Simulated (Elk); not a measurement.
AgCl: strain and displacement

```
CELL_PARAMETERS angstrom
3.92688 0.00000 0.00000
0.00000 4.00305 0.00000
-0.54915 0.00000 5.57242
ATOMIC_POSITIONS crystal
Ag 0.18402 0.25000 0.21808
Ag 0.81598 0.75000 0.78192
Cl 0.70766 0.75000 0.26256
Cl 0.29234 0.25000 0.73744
```

Atom numbers follow the list: Ag1, Ag2, Cl3, Cl4.

Structure from Materials Project entry mp-570687 (possibly hypothetical), not relaxed further.

These are results of DFT, PBE, all-electron APW+lo, Dirac cores, scalar-relativistic bands in Elk 11.2.3 with local patches, not measurements.

The runs use a Γ-centred 6×6×5 k mesh, Fermi–Dirac smearing of 0.0136 eV, R·Kmax = 8 on the mean sphere radius, lmax = 10, no spin polarisation; local orbitals for empty d or f shells were added to the species files; no run of a second program bears this one out, and levels, gaps and moments can depend on Elk's basis and start.

Semilocal functionals give too small gaps.

x, y and z are the Cartesian axes of the cell as listed; fractional coordinates follow a strain, and an engineering shear is twice the off-diagonal strain component.

Vzz stands for the principal value of largest size of the field-gradient tensor, whatever its axis.

No spin–orbit coupling: at heavy atoms the gradients can be off by tens of per cent for that reason.

Problem. One change gave: Vzz in 10²¹ V/m²: Ag1 1.66 → -1.74 (η = 0.83), Cl3 -2.81 → 2.73 (η = 0.72); gap on the k mesh 0.85 → 0.84 eV. Which change was it?
A. equal xy, yz and zx engineering shear strains of -1 %
B. equal xy, yz and zx engineering shear strains of -3 %
C. equal xy, yz and zx engineering shear strains of +2 %
D. equal xy, yz and zx engineering shear strains of +3 %
E. equal xy, yz and zx engineering shear strains of -2 %

Solution. D. For equal xy, yz and zx engineering shear strains of -3 %: Vzz in 10²¹ V/m²: Ag1 1.66 → 1.98 (η = 0.98), Cl3 -2.81 → 3.57 (η = 0.89); gap on the k mesh 0.85 → 0.81 eV. For equal xy, yz and zx engineering shear strains of -1 %: Vzz in 10²¹ V/m²: Ag1 1.66 → 1.75 (η = 0.60), Cl3 -2.81 → -2.99 (η = 0.87); gap on the k mesh 0.85 → 0.84 eV. For equal xy, yz and zx engineering shear strains of +2 %: Vzz in 10²¹ V/m²: Ag1 1.66 → 1.57 (η = 0.93), Cl3 -2.81 → 2.54 (η = 0.96); gap on the k mesh 0.85 → 0.85 eV. For equal xy, yz and zx engineering shear strains of -2 %: Vzz in 10²¹ V/m²: Ag1 1.66 → 1.86 (η = 0.78), Cl3 -2.81 → -3.17 (η = 0.98); gap on the k mesh 0.85 → 0.83 eV.

Time and hardware: 6 timed runs behind this (inputs of 4 atoms) took 2.7 to 4 min of wall time each (median 3 min), on one thread of Arm Neoverse V1 or Intel Xeon Platinum 8488C (Sapphire Rapids). Launch command: `OMP_NUM_THREADS=1 elk`. The hosts were shared with other jobs, which can slow a run.
